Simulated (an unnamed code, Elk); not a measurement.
Code against code: Hf (P6_3/mmc)

```
Hf
1.0
     3.19670    0.00000    0.00000
    -1.59835    2.76842    0.00000
     0.00000    0.00000    5.05780
Hf
2
Direct
  0.33333 0.66667 0.25000
  0.66667 0.33333 0.75000
```

Cell and positions are as listed in the database, not relaxed. Both programs use LDA, scalar-relativistic bands, a 10×10×6 mesh for the density and a 16×16×12 mesh for the levels. Elk 11.2.3 with local patches: APW+lo, RKmax 7.5, extra and conduction local orbitals on the fine mesh. The unnamed code: LAPW with a basis error target of 1 meV/atom.

Q: How do the interband spectra along x compare, as means of ε₂ over windows of 3 eV (independent particles; Gaussian lines of σ = 0.15 eV in the unnamed code, Lorentzian lines of half width 0.11 eV in Elk)?

A: 

| window (eV) | Elk | unnamed code | unnamed code/Elk |
| --- | --- | --- | --- |
| 3 to 6 | 9.31 | 9.30 | 1.00 |
| 6 to 9 | 4.11 | 4.03 | 0.98 |
| 9 to 12 | 2.68 | 2.70 | 1.01 |
| 12 to 15 | 1.11 | 1.09 | 0.99 |
| 15 to 18 | 0.69 | 0.68 | 0.99 |

Lorentzian tails move some weight between windows, most of all next to a gap or a strong peak.

Q: And the Drude plasma energy along x?

A: Elk's sum at the mesh points (smearing 0.11 eV) gives 4.21 eV, the unnamed code's at the mesh points (smearing 0.027 eV) 4.17 eV, and a sum over the unnamed code's slopes with each state quadratic over its cell 4.17 eV. Sums at mesh points hang on mesh and smearing, so their spread is mostly sampling and not basis.

Caveats: no spin-orbit coupling on heavy atoms; these sums move with the mesh, by several per cent and more for small sheets.

Wall times with 2 atoms in the input: LDA band structure in the unnamed code, 67 s on one thread of AMD EPYC 9R45 (Zen 5). The hosts were shared with other jobs. The unnamed code was a development build.
